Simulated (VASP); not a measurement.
# HgS (P3_221) in VASP: further runs, part 2 of 2

VASP 6.6.1. Earlier steps stand in the parts before.

## Step 3: Dielectric tensor, PBE+D3(BJ)

INCAR

```
SYSTEM = HgS
  PREC = Accurate
  ENCUT = 600
  EDIFF = 1E-8
  ISMEAR = 0
  SIGMA = 0.03
  LREAL = .False.
  LASPH = .True.
  NELM = 80
  ALGO = Normal
  ISIF = 2
  LWAVE = .False.
  LCHARG = .False.
  GGA = PE
  IVDW = 12
  LEPSILON = .True.
  KPAR = 2
```

KPOINTS

```
regular mesh
0
Gamma
  12 12 4
  0 0 0
```

POSCAR

```
HgS                                     
1.0
    4.1644927213      0.0000000000      0.0000000000
   -2.0822463606      3.6065564905     -0.0000000000
   -0.0000000000      0.0000000000      9.5161171302
  Hg              S             
     3     3
Direct
     0.7105117693053735    0.0000000000000000    0.6666666667000030
     1.0000000000000000    0.7105117693053735    0.3333333332999970
     0.2894882306946264    0.2894882306946264    1.0000000000000000
     0.5010138584537603    0.0000000000000000    0.1666666667000030
     0.0000000000000000    0.5010138584537603    0.8333333332999970
     0.4989861415462397    0.4989861415462326    0.5000000000000000
```

Potentials or basis: VASP PAW PBE potentials, release 64 (Hg, S).

Run with:

```console
$ cat potpaw_PBE.64/Hg/POTCAR potpaw_PBE.64/S/POTCAR > POTCAR
$ mpirun -np 2 vasp_std > vasp.out
```

OUTCAR:

```text
SYSTEM = HgS
   PREC = Accurate
   ENCUT = 600
   EDIFF = 1E-8
   ISMEAR = 0
   LREAL = .False.
   LASPH = .True.
   NELM = 80
   ISIF = 2
   GGA = PE
   IVDW = 12
   LEPSILON = .True.
 IVDW          = 12

 ion  position               nearest neighbor table
   1  0.711  0.000  0.667-   5 2.41   6 2.41   5 3.07   6 3.07   5 3.29   6 3.29   3 3.80   2 3.80

   2  0.000  0.711  0.333-   4 2.41   6 2.41   4 3.07   6 3.07   4 3.29   6 3.29   3 3.80   1 3.80

   3  0.289  0.289  0.000-   4 2.41   5 2.41   4 3.07   5 3.07   5 3.29   4 3.29   2 3.80   1 3.80

   4  0.501  0.000  0.167-   2 2.41   3 2.41   2 3.07   3 3.07   2 3.29   3 3.29
   5  0.000  0.501  0.833-   1 2.41   3 2.41   1 3.07   3 3.07   1 3.29   3 3.29
   6  0.499  0.499  0.500-   1 2.41   2 2.41   1 3.07   2 3.07   2 3.29   1 3.29

  LATTYP: Found a hexagonal cell.
 ALAT       =     4.1644927213
 C/A-ratio  =     2.2850603344

  Lattice vectors:

 A1 = (   4.1644927213,   0.0000000000,   0.0000000000)
 A2 = (  -2.0822463606,   3.6065564905,   0.0000000000)
 A3 = (   0.0000000000,   0.0000000000,   9.5161171302)

Analysis of symmetry for initial positions (statically):
=====================================================================
 Subroutine PRICEL returns:
 Original cell was already a primitive cell.

[... 1104 lines left out ...]
    -0.00067 -0.00000  0.00000           (  0.00001  0.00000  0.00000)
     0.00000 -0.00067 -0.00000           (  0.00000  0.00001 -0.00000)
    -0.00000 -0.00000 -0.00142           (  0.00000 -0.00000  0.00001)

 PIEZOELECTRIC TENSOR FIELD DIRECTION 3  (C/m^2)
 -----------------------------------------------------------------------------
    -0.00007 -0.00000  0.00000
     0.00000 -0.00007 -0.00000
    -0.00000 -0.00000 -0.00016

 MACROSCOPIC STATIC DIELECTRIC TENSOR (including local field effects in DFT)
 ------------------------------------------------------
           8.180900     0.000000    -0.000000
           0.000000     8.180900     0.000000
          -0.000000     0.000000    10.191646
 ------------------------------------------------------

 PIEZOELECTRIC TENSOR (including local field effects)  for field in x, y, z        (e  Angst)
          XX          YY          ZZ          XY          YZ          ZX
  --------------------------------------------------------------------------------
  x    -0.95815     0.95815     0.00000     0.00000    -0.97806     0.00000
  y     0.00000    -0.00000    -0.00000     0.95815    -0.00000     0.97806
  z    -0.00000     0.00000     0.00000     0.00000     0.00000     0.00000

 PIEZOELECTRIC TENSOR (including local field effects)  for field in x, y, z        (C/m^2)
          XX          YY          ZZ          XY          YZ          ZX
  --------------------------------------------------------------------------------
  x    -0.10741     0.10741     0.00000     0.00000    -0.10964     0.00000
  y     0.00000    -0.00000    -0.00000     0.10741    -0.00000     0.10964
  z    -0.00000     0.00000     0.00000     0.00000     0.00000     0.00000

 BORN EFFECTIVE CHARGES (including local field effects) (in |e|, cummulative output)
 ---------------------------------------------------------------------------------
 ion    1
    1     1.55597     0.00000    -0.00000
    2     0.00000     2.44297    -0.11716
    3     0.00000     0.50650     2.36759
 ion    2
    1     2.22122     0.38408     0.10147
    2     0.38408     1.77772     0.05858
    3    -0.43864    -0.25325     2.36759
 ion    3
    1     2.22122    -0.38408    -0.10147
    2    -0.38408     1.77772     0.05858
    3     0.43864    -0.25325     2.36759
 ion    4
    1    -1.64944    -0.00000    -0.00000
    2    -0.00000    -2.34951    -0.18378
    3    -0.00000    -0.20949    -2.36759
 ion    5
    1    -2.17449    -0.30314     0.15916
    2    -0.30314    -1.82446     0.09189
    3     0.18143     0.10475    -2.36759
 ion    6
    1    -2.17449     0.30314    -0.15916
    2     0.30314    -1.82446     0.09189
    3    -0.18143     0.10475    -2.36759
```

stdout:

```text
POSCAR found type information on POSCAR HgS
 POSCAR found :  2 types and       6 ions
 scaLAPACK will be used
 LDA part: xc-table for (Slater+PW92), standard interpolation
 POSCAR, INCAR and KPOINTS ok, starting setup
 FFT: planning ... GRIDC
 FFT: planning ... GRID_SOFT
 FFT: planning ... GRID
 WAVECAR not read
 entering main loop
 Linear response reoptimize wavefunctions to high precision
 Linear response G [H, r] |phi>, progress :
  Direction:   1
 Linear response G [H, r] |phi>, progress :
  Direction:   2
 Linear response G [H, r] |phi>, progress :
  Direction:   3
 Linear response to external field (no local field effect), progress :
  Direction:   1
 dielectric tensor                  component  1 :     8.922    -1.309    -0.292
 Linear response to external field (no local field effect), progress :
  Direction:   2
 dielectric tensor                  component  2 :    -1.308     9.310     0.260
 Linear response to external field (no local field effect), progress :
  Direction:   3
 dielectric tensor                  component  3 :    -0.291     0.258    10.755
 Linear response to external field, progress :
  Direction:   1
 dielectric tensor                  component  1 :     8.181    -0.464    -0.092
 Linear response to external field, progress :
  Direction:   2
 dielectric tensor                  component  2 :     0.000     8.181    -0.000
 Linear response to external field, progress :
  Direction:   3
 dielectric tensor                  component  3 :    -0.117     0.113    10.192
 Born effective charges drift removed
```

Run time: 22 min. Hardware: 2 MPI ranks of Intel Xeon 6975P-C (Granite Rapids), shared host; peak memory 3 GiB.

Results:

* Band gap on the k mesh: 1.22 eV, indirect (least direct gap 1.25 eV)
* Electronic dielectric tensor (diagonal): 8.18, 8.18, 10.19
* Born charges (mean of the diagonal): Hg +2.12; S -2.12 e
* Dispersion energy per atom: -0.343 eV

Levels at points of the mesh, in eV from the valence-band top:
```
           k point  band 23  band 24  band 25  band 26  band 27  band 28  band 29  band 30  band 31  band 32
(0.00, 0.00, 0.00)    -1.38    -1.38    -0.34    -0.03    -0.03     1.22     3.24     3.24     4.87     4.87
(0.50, 0.00, 0.00)    -2.48    -2.01    -1.11    -0.74    -0.64     1.66     2.88     2.92     3.53     5.56
(0.00, 0.00, 0.50)    -1.27    -1.27    -0.07    -0.04    -0.04     2.13     2.13     3.07     4.59     5.94
(0.50, 0.00, 0.50)    -2.09    -1.73    -1.73    -0.72    -0.65     1.90     2.49     3.22     4.01     5.25
```

Electronic dielectric tensor:
```
 8.18  0.00  0.00
 0.00  8.18  0.00
 0.00  0.00 10.19
```

Born effective charge tensors (e):
atom 1, Hg
```
 1.56  0.00  0.00
 0.00  2.44 -0.12
 0.00  0.51  2.37
```
atom 2, Hg
```
 2.22  0.38  0.10
 0.38  1.78  0.06
-0.44 -0.25  2.37
```
atom 3, Hg
```
 2.22 -0.38 -0.10
-0.38  1.78  0.06
 0.44 -0.25  2.37
```
atom 4, S
```
-1.65  0.00  0.00
 0.00 -2.35 -0.18
 0.00 -0.21 -2.37
```
atom 5, S
```
-2.17 -0.30  0.16
-0.30 -1.82  0.09
 0.18  0.10 -2.37
```
atom 6, S
```
-2.17  0.30 -0.16
 0.30 -1.82  0.09
-0.18  0.10 -2.37
```

Caveat: spin-orbit coupling is left out, which moves the levels of the heavy elements. A k mesh can miss the band edges.
